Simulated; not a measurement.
# G0W0 gap of ThCN against start, cutoff and frequency model (computed)

```
CELL_PARAMETERS angstrom
3.46767 -2.00272 0.11630
3.46767 2.00272 0.11630
-0.26149 0.00000 7.40920
ATOMIC_POSITIONS crystal
C 0.50076 0.50076 0.41496
C 0.49924 0.49924 0.58504
N 0.16641 0.16641 0.87926
N 0.83359 0.83359 0.12074
Th 0.83302 0.83302 0.80295
Th 0.16698 0.16698 0.19705
```

Plane waves and PAW to 420 eV, scalar-relativistic (no spin–orbit coupling), 4×4×2 k-mesh, no spin polarisation.

Q: The PBE gap on this mesh is 2.41 eV. What does G0W0 make of it (Godby–Needs plasmon pole, bands and screening to 210 eV)?

A: 3.47 eV.

All runs:

| start | bands and screening to | empty bands | frequency model | start gap (eV) | G0W0 gap (eV) | ε∞ (x / y / z where they differ) | levels in doubt | core-seconds |
| --- | --- | --- | --- | --- | --- | --- | --- | --- |
| PBE | 80 eV | 167 | Godby–Needs plasmon pole | 2.41 | 3.33 | 6.7 / 6.7 / 8.2 | 0 | 140 |
| PBE | 140 eV | 387 | Godby–Needs plasmon pole | 2.41 | 3.42 | 6.7 / 6.7 / 8.1 | 0 | 860 |
| PBE0 | 140 eV | 387 | Godby–Needs plasmon pole | 4.23 | 3.91 | 4.8 / 4.8 / 5.5 | 0 | 1700 |
| PBE | 210 eV | 711 | Godby–Needs plasmon pole | 2.41 | 3.47 | 6.7 / 6.7 / 8.1 | 0 | 4500 |
| PBE | 140 eV | 387 | contour deformation | 2.41 | 3.45 | 6.7 / 6.7 / 8.1 | 0 | 590 |

In the linearised form a quasiparticle level is E + Z·(Σx + Σc − vxc), with Σc taken at E. Top filled level at k = (0.25, -0.25, -0.50): 10.406 + 0.7684 × (-20.947 + 2.259 + 18.422) = 10.201 eV. Lowest empty level at k = (0.00, 0.25, -0.50): 12.813 + 0.7954 × (-9.956 − 4.703 + 15.740) = 13.673 eV. The first moves by -0.20 eV and the second by +0.86 eV, which opens the gap. With all else alike, changing the cutoff for bands and screening from 80 eV to 140 eV moves the gap by +0.09 eV; changing the starting functional from PBE to PBE0 moves the gap by +0.49 eV; changing the frequency model from Godby–Needs plasmon pole to contour deformation moves the gap by +0.03 eV. Step by step in the cutoff (80, 140, 210 eV) the gap moves by +0.09 and +0.05 eV.

Caveats: core times come from shared hosts and scatter; empty f levels make the gap uncertain by about half an eV on these datasets; gaps and ε∞ are on a coarse mesh; its cell was relaxed in this study with PBE, without a dispersion term; screening past the cutoff is left out, which narrows the gap; spin–orbit coupling is left out; the structure was taken from the Materials Project database, whose cells are computed, and wasn't matched to a measured crystal.

Every run leaves ThCN a wide-gap insulator, as expected from electron counting: the paired carbons suggest acetylide-like C₂²⁻, which with nitride and Th⁴⁺ gives filled anion states below empty Th 6d/5f states. From PBE, most of the opening comes from the empty level, where replacing the semilocal potential by bare exchange gives a large upward shift that correlation only partly cancels.

The starting functional matters far more than the cutoff or the frequency model. G0W0 widens the PBE gap but narrows the PBE0 one, so the two results lie much closer together than their starting gaps. The remaining difference is consistent with screening: the wider PBE0 gap lowers ε∞ and leaves a stronger screened interaction. The larger ε∞ along z probably reflects easier polarisation along the C–C axis. The small plasmon-pole error supports that model for the gap, though not for the full spectrum. These are quasiparticle gaps, so an optical onset could lie lower through electron–hole attraction.

Hardware used for the timed runs behind this: 8 threads of Arm Neoverse V1. The machines were shared, and the program was a development build.
